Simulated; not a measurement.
Crystal: TiO2.

```xyz
6
Lattice="4.5998 0.0000 0.0000 0.0000 4.5998 0.0000 0.0000 0.0000 2.9592" Properties=species:S:1:pos:R:3 pbc="T T T"
Ti    0.0000    0.0000    1.4796
Ti    2.2999    2.2999    0.0000
O     1.3998    1.3998    1.4796
O     0.9001    3.6997    0.0000
O     3.6997    0.9001    0.0000
O     3.2000    3.2000    1.4796
```

The cell is a database's computed one.

Base run:

- Program: an electronic-structure code
- Functional: LDA
- Potentials or basis: all-electron LAPW, scalar-relativistic
- Cutoff: 379 eV (chosen from the basis error)
- Basis error allowed: 0.002 eV/atom
- k mesh: 6 × 6 × 9
- Occupations: fermi-dirac, width 0.05 eV
- Spin: no spin polarisation

Its results: band gap on the k mesh 1.78 eV, direct; pressure -8.8 GPa; largest force 0.127 eV/Å.

Question: After a change of settings the same cell gave: band gap on the k mesh 2.19 eV, direct; pressure -1.1 GPa; largest force 0.061 eV/Å. Which change was it?
A. functional from LDA to PBEsol
B. functional from LDA to PBE
C. functional from LDA to r2SCAN

Answer: C.

r2SCAN gives the wider gap, since meta-GGAs in the generalised Kohn-Sham scheme recover part of the derivative discontinuity.

Wall times with 6 atoms in the input: LDA band structure, 8.5 s; PBEsol band structure, 8.7 s; PBE band structure, 9.6 s; r2SCAN band structure, 9.7 s. They ran on 4 threads of AMD EPYC 9R45 (Zen 5). This isn't a like-for-like benchmark. The hosts were shared, so the times are rough. The program was a development build.
